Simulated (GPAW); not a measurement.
Crystal: ZrS.

```xyz
2
Lattice="0.0000 2.6250 2.6250 2.6250 0.0000 2.6250 2.6250 2.6250 0.0000" Properties=species:S:1:pos:R:3 pbc="T T T"
Zr    0.0000    0.0000    0.0000
S     2.6250    2.6250    2.6250
```

| Item | Value |
| --- | --- |
| Program | GPAW 26.7.0 |
| Task | single point |
| Functional | PBEsol |
| Potentials or basis | PAW data sets generated in the run's folder for this functional |
| Cutoff | 600 eV |
| Basis | pw |
| k mesh | 9 × 9 × 9 |
| Occupations | fermi-dirac, width 0.05 eV |
| Spin | no spin polarisation |

On this cell: pressure -7.0 GPa; largest force zero by symmetry; band gap on the k mesh none (metal or under the smearing width).

The same run follows on a disturbed copy (atoms moved at random, drawn with an rms of 0.05 Å):

```
CELL_PARAMETERS angstrom
0.00000 2.62500 2.62500
2.62500 0.00000 2.62500
2.62500 2.62500 0.00000
ATOMIC_POSITIONS crystal
Zr 0.00583 0.01484 0.98519
S 0.50220 0.49260 0.49429
```

Question: What does the disturbed cell give?

Answer: The energy (extrapolated to zero smearing) moves by +6.5 meV/atom; pressure -6.7 GPa; largest force 0.348 eV/Å; band gap on the k mesh none (metal or under the smearing width).

Forces in eV/Å, atoms in the order of the input:
```
Zr  -0.149  0.061 -0.308
S    0.149 -0.061  0.308
```

Stress tensor (GPa, compression positive):
```
-6.85  0.03 -0.13
 0.03 -7.08  0.05
-0.13  0.05 -6.07
```

Timing: of two timed runs behind this (PBEsol single point; inputs of 2 atoms), the shorter took 9.1 s of wall time and the longer 67 s, on one thread of AMD EPYC 9R45 (Zen 5). The hosts were shared with other jobs.
